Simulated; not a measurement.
Level of theory: DFT PBE, scalar-relativistic, plane waves, PAW.

Plane waves to 420 eV, a k mesh through Γ of 8×8×6 on the computed 8-atom cell and Gaussian smearing (0.02 eV); no spin polarisation.

```
CELL_PARAMETERS angstrom
2.28003 -6.42396 -0.20063
2.28003 6.42396 0.20063
0.00000 0.18509 5.30331
ATOMIC_POSITIONS crystal
K 0.70432 0.30311 0.25129
K 0.30311 0.70432 0.74871
Cu 0.01944 0.01647 0.24521
Cu 0.01647 0.01944 0.75479
O 0.87828 0.09256 0.99978
O 0.09807 0.88773 0.49261
O 0.09256 0.87828 0.00022
O 0.88773 0.09807 0.50739
```

Q: Is this geometry at equilibrium? Which atom feels the largest force?

A: It isn't. Atom 5 (O) feels (0.52, -1.34, -0.61) eV/Å, 1.565 eV/Å in size, and symmetry-related atoms feel the same size.

Q: Give all forces and the stress.

A:
| atom | Fx | Fy | Fz |
| --- | --- | --- | --- |
| K1 | -0.015 | 0.119 | -0.073 |
| K2 | -0.015 | -0.119 | 0.073 |
| Cu3 | -0.998 | 0.722 | 0.466 |
| Cu4 | -0.998 | -0.722 | -0.466 |
| O5 | 0.525 | -1.341 | -0.614 |
| O6 | 0.489 | 1.042 | 1.002 |
| O7 | 0.525 | 1.341 | 0.614 |
| O8 | 0.489 | -1.042 | -1.002 |
Stress (GPa, compression positive):
```
 -1.09   0.00   0.00
  0.00 -10.99  -4.86
  0.00  -4.86   0.46
```

Cost: 1 run of about 1.4 core-minutes, on Arm Neoverse V2 (shared hosts).